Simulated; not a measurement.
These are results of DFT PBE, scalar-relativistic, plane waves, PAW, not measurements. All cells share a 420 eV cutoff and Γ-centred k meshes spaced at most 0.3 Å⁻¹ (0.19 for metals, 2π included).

These are static lattice energies at zero pressure. The comparison covers the computed candidates alone. The k mesh leaves about 4 meV/atom of noise in metals. No run is spin-polarised.

3 distinct structures were compared, and only named types are asked about.

Task: Which is lower for KGa₃, the BiF3 (D0_3) or the Cu3Au (L1_2) structure, and by how much?

Result: The BiF3 (D0_3) structure, by 68 meV/atom. It takes 23.4 Å³/atom against 24.4.

Cost: 6 of the runs behind this (PBE cell relaxation) took 30 s to 7.8 min of wall time each (median 2.2 min), on 1 to 4 threads of various Arm Neoverse and Intel Xeon processors (where recorded). Some shared hosts; development build.
